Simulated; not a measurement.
# From the elastic tensor of MgCu4Sn to moduli and sound speeds

The calculation used DFT PBE, scalar-relativistic, plane waves, PAW. Cutoff 420 eV, 10×10×10 k-points (Γ-centred), Fermi-Dirac smearing of 0.15 eV. No spin polarisation.

It takes space group F-43m (No. 216, cubic). Conventional cell: a = 7.086 Å, b = 7.086 Å, c = 7.086 Å, α = 90.00°, β = 90.00°, γ = 90.00°. Around Mg (site symmetry -43m) lie 12 Cu at 2.94 Å and 4 Sn at 3.07 Å. Cu (site symmetry 3m) is surrounded by 6 Cu at 2.50 to 2.51 Å. Sn (site symmetry -43m) is surrounded by 12 Cu at 2.94 Å and 4 Mg at 3.07 Å.

In a metal, frequencies and elastic constants depend on the k mesh and the smearing, soft modes and shear constants most.

Relaxed-ion constants (GPa, on the Cartesian axes of the calculation):
C11 = 161.2, C12 = 68.6, C13 = 68.6, C22 = 161.2, C23 = 68.6, C33 = 161.2, C44 = 61.1, C55 = 61.1, C66 = 61.1 GPa; the others vanish.

Density 7.416 g/cm³; 6 atoms in 88.94 Å³.

The values that follow are for a polycrystal of randomly turned grains, by Hill's mean where one number stands.

```json
{
 "Bulk modulus, Voigt / Reuss / Hill": "99.5 / 99.5 / 99.5 GPa",
 "Shear modulus, Voigt / Reuss / Hill": "55.2 / 54.2 / 54.7 GPa",
 "Young's modulus": "139 GPa",
 "Poisson ratio": "0.268",
 "Pugh ratio B/G": "1.82 (over 1.75, the rule of thumb for ductile)",
 "Universal anisotropy index": "0.09",
 "Longitudinal and transverse sound speeds": "4821 and 2716 m/s",
 "Debye temperature from the mean sound speed": "366 K"
}
```

Cost: 1 run of about 13 core-minutes, on Intel Xeon 6975P-C (Granite Rapids) (shared hosts).